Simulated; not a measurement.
The system is SiB6.

```
Si B
1.0
     4.13000    0.00000    0.00000
     0.00000    4.13000    0.00000
     0.00000    0.00000    4.13000
Si B
1 6
Direct
  0.00000 0.00000 0.00000
  0.50000 0.50000 0.79000
  0.50000 0.50000 0.21000
  0.50000 0.79000 0.50000
  0.79000 0.50000 0.50000
  0.50000 0.21000 0.50000
  0.21000 0.50000 0.50000
```

Base run:

```yaml
Program: an electronic-structure code
Functional: PBEsol
Dispersion: D3(BJ)
Potentials_or_basis: built-in PAW
Cutoff: 420 eV
Density_cutoff: 1680 eV
k_mesh: 7 × 7 × 7
Occupations: gaussian, width 0.05 eV
Spin: no spin polarisation
```

Its results: band gap on the k mesh 0.48 eV, indirect (least direct gap 1.43 eV); pressure -1.0 GPa; largest force 2.619 eV/Å.

Problem. The run is repeated on the same cell with these changes: dispersion from D3(BJ) to D3(BJ)+ATM; occupations from gaussian, width 0.05 eV to fixed. What comes out?

Solution. Band gap on the k mesh 0.48 eV, indirect (least direct gap 1.43 eV); pressure -0.6 GPa; largest force 2.620 eV/Å.

Caveats: the PAW data sets come from PBE, with cores solved anew for the run's functional, which leaves a small shift of forces and pressure; forces of over 1 eV/Å show positions far from the minimum, so gaps and moduli don't describe the material at rest; the k mesh misses the band edges, so the gap on the mesh is wider than the one along the path (some runs); odd divisions of the mesh miss points on the zone boundary, where band edges often lie, so the gap on the mesh can be too wide (some runs).

Not every run made on this cell is shown here.

Of two timed runs behind this (inputs of 7 atoms), the shorter took 1.2 s of wall time and the longer 3 s, on 4 threads of Arm Neoverse N1 or Arm Neoverse V2. Among them: PBEsol+D3(BJ) band structure, 1.2 s. Launch command of the longer: `dft run input.yaml --threads 4 --pin off --max-ram 10240MiB --backend cpu --events-out ev --progress --plain --runs-dir out`. The hosts were shared, so the times are rough. The program was a development build.
